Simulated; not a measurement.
Crystal: ErC2.

```
CELL_PARAMETERS angstrom
-1.81286 1.81286 3.07409
1.81286 -1.81286 3.07409
1.81286 1.81286 -3.07409
ATOMIC_POSITIONS crystal
Er 0.00000 0.00000 0.00000
C 0.39385 0.39385 0.00000
C 0.60615 0.60615 0.00000
```

The cell comes from a database or a generator and needn't be the stable form of this composition.

Alike in all runs: program unnamed; functional PBE; potentials or basis built-in PAW; cutoff 420 eV (not typed: the program's choice for these potentials); k mesh 10 × 10 × 10; occupations fermi-dirac, width 0.05 eV.

The same cell was started in several ways:

```csv
start,free energy over the lowest (meV/atom),net moment (μB),site or absolute moments (μB),gap
no spin polarisation,481.9,-,-,none (metal or under the smearing width)
"collinear spin, random start of up to 0.6 μB",0.0,-2.54,Er -2.58; C +0.01,none (metal or under the smearing width)
"collinear spin, ferromagnetic start of up to 3 μB",0.0,2.54,Er +2.58; C -0.01,none (metal or under the smearing width)
```

Allowing spin polarisation gains 482 meV/atom. A still lower state may exist.

Caveats: without U or exact exchange the f levels are misplaced, which can close gaps and shift moments and volumes; the magnetic or orbital state may not be the lowest (some runs); spin-orbit coupling is left out, which moves the levels of the heavy elements (some runs); forces of over 1 eV/Å show positions far from the minimum, so gaps and moduli don't describe the material at rest (some runs).

Timing: 3 timed runs behind this (PBE single point; inputs of 3 atoms) took 3.1 s to 3.2 min of wall time each, on 2 threads of Arm Neoverse V2. Launch command: `dft run input.yaml --threads 2 --pin off --max-ram 5632MiB --backend cpu --events-out ev --progress --plain --runs-dir out`. The hosts were shared with other jobs. The program was a development build.
